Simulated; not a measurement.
Elastic constants of ZrPt$_{3}$: input and output

Method: DFT PBEsol, scalar-relativistic, plane waves, PAW.

Launched with:
```bash
dft run input.yaml --threads 1 --pin off --max-ram 3072MiB --backend cpu --events-out ev --progress --plain --runs-dir out
```

Input (bare energies are in eV):
```yaml
crystal:
  lattice:
    - [3.9971743006, 0.0, 0.0]
    - [0.0, 3.9971743006, 0.0]
    - [0.0, 0.0, 3.9971743006]
  atoms:
    - { symbol: Zr, position: [0.0, 0.0, 0.0] }
    - { symbol: Pt, position: [0.0, 0.5, 0.5] }
    - { symbol: Pt, position: [0.5, 0.0, 0.5] }
    - { symbol: Pt, position: [0.5, 0.5, 0.0] }
basis:
  ecutwfc: 420
kpoints:
  mp_grid: { grid: [10, 10, 10] }
hamiltonian:
  xc: pbesol
scf:
  occupations: { method: fermi_dirac, width: 0.15 }
output:
  forces: true
  stress: true
  eigenvalues: true
elastic:
  mode: relaxed_ion
  amplitude: 0.005
  stencil: two_point
```

From the output:
```
--- Elastic constants: 2 strain directions × 2 members + reference (group order 48) ---
  dense FFT box of the reference and of every strained cell: 27×27×27
  strains applied: 11, 23; error gains: componentwise 1.00 (the most a stress slope's error grows in a printed constant), spectral 1.73 (1 for all six strains in a standard setting)
  C = ∂σ_k/∂η_j (tension-positive GPa; Voigt order 11 22 33 23 13 12):
       374.680    186.620    186.620     -0.000     -0.000     -0.000
       186.620    374.680    186.620     -0.000     -0.000     -0.000
       186.620    186.620    374.680     -0.000     -0.000     -0.000
        -0.000     -0.000     -0.000    135.600      0.000      0.000
         0.000      0.000     -0.000      0.000    135.600      0.000
         0.000     -0.000      0.000      0.000     -0.000    135.600
  reference stress σ⁰ (GPa):     -0.000     -0.000     -0.000     -0.000     -0.000      0.000
  C* (energy form; C + prestress term) asymmetry max|C*_kj − C*_jk| = 2.842e-14 GPa — a small one proves nothing (zero by symmetry where the batch's group is 432, −43m or m−3m); a large one is finite-difference/SCF noise where every solve ...
  moduli (Voigt/Reuss/Hill, GPa): K = 249.31/249.31/249.31   G = 118.97/115.22/117.10   E = 303.74   ν = 0.297
  mechanically stable: yes (min eigenvalue of sym C = 135.60 GPa)
  strain η (Voigt 11):  stress-route row diagonal C_11 = 374.68 GPa, energy-path curvature d²(F+E_count+ΔE)/dδ²/Ω₀ = 374.68 GPa
         δ    σ_11 (GPa) F (eV) n_scf n_hpsi n_pw
    -5.000e-3      -1.8999      -41284.3395283      10   91302   1261   relax 0 steps, max|allowed force component| 1.40e-29 eV/Å
     5.000e-3       1.8469      -41284.3395624       6   68879   1274   relax 0 steps, max|allowed force component| 7.34e-29 eV/Å
  strain η (Voigt 23):  stress-route row diagonal C_44 = 135.60 GPa, energy-path curvature d²(F+E_count+ΔE)/dδ²/Ω₀ = 135.59 GPa
         δ    σ_23 (GPa) F (eV) n_scf n_hpsi n_pw
    -5.000e-3      -0.6780      -41284.3407376       8  130780   1267   relax 0 steps, max|allowed force component| 3.25e-28 eV/Å
     5.000e-3       0.6780      -41284.3407376       7  106977   1267   relax 0 steps, max|allowed force component| 3.78e-28 eV/Å
```

The run took 97 s on 1 thread of Arm Neoverse V1, with other jobs on the host, peak memory 0.64 GiB.

In a metal, frequencies and elastic constants depend on the k mesh and the smearing, soft modes and shear constants most. Spin–orbit coupling is left out, which can shift energies with elements as heavy as these.